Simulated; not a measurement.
Crystal: InTe.

```
CELL_PARAMETERS angstrom
0.00000 3.08000 3.08000
3.08000 0.00000 3.08000
3.08000 3.08000 0.00000
ATOMIC_POSITIONS crystal
Te 0.50000 0.50000 0.50000
In 0.00000 0.00000 0.00000
```

| Property | Result |
| --- | --- |
| Program | unnamed code |
| Task | relaxation of cell and atoms |
| Functional | BLYP |
| Dispersion | D3(BJ) |
| Potentials or basis | all-electron LAPW, scalar-relativistic |
| Basis error allowed | 0.001 eV/atom |
| k mesh | 8 × 8 × 8 |
| Occupations | fermi-dirac, width 0.05 eV |
| Spin | no spin polarisation |

At the start: volume 29.22 Å³/atom.

Q: Where does the relaxation end?

A: Over 4 steps the energy falls by 4.8 meV/atom and the volume is 30.24 Å³/atom (+3.5 %); space group Fm-3m (No. 225, to 0.05 Å).

The path:
| step | energy change (eV) | largest force (eV/Å) | volume (Å³) |
| --- | --- | --- | --- |
| 1 | 0.0000 | 0.0000 | 58.44 |
| 2 | -0.0086 | 0.0000 | 61.13 |
| 3 | -0.0096 | 0.0000 | 60.48 |
| 4 | -0.0096 | 0.0000 | 60.48 |

Final structure:
```
CELL_PARAMETERS angstrom
0.00000 3.11554 3.11554
3.11554 0.00000 3.11554
3.11554 3.11554 0.00000
ATOMIC_POSITIONS crystal
Te 0.50000 0.50000 0.50000
In 0.00000 0.00000 0.00000
```

The BLYP+D3(BJ) cell relaxation behind this (2 atoms in its input) needed 23 s (wall time) on one thread of Arm Neoverse V1, with a peak memory of 0.33 GiB. Command: `dft run input.yaml --threads 1 --pin off --max-ram 3072MiB --backend cpu --events-out ev --progress --plain --runs-dir out`. The host was shared with other jobs. The program was a development build.
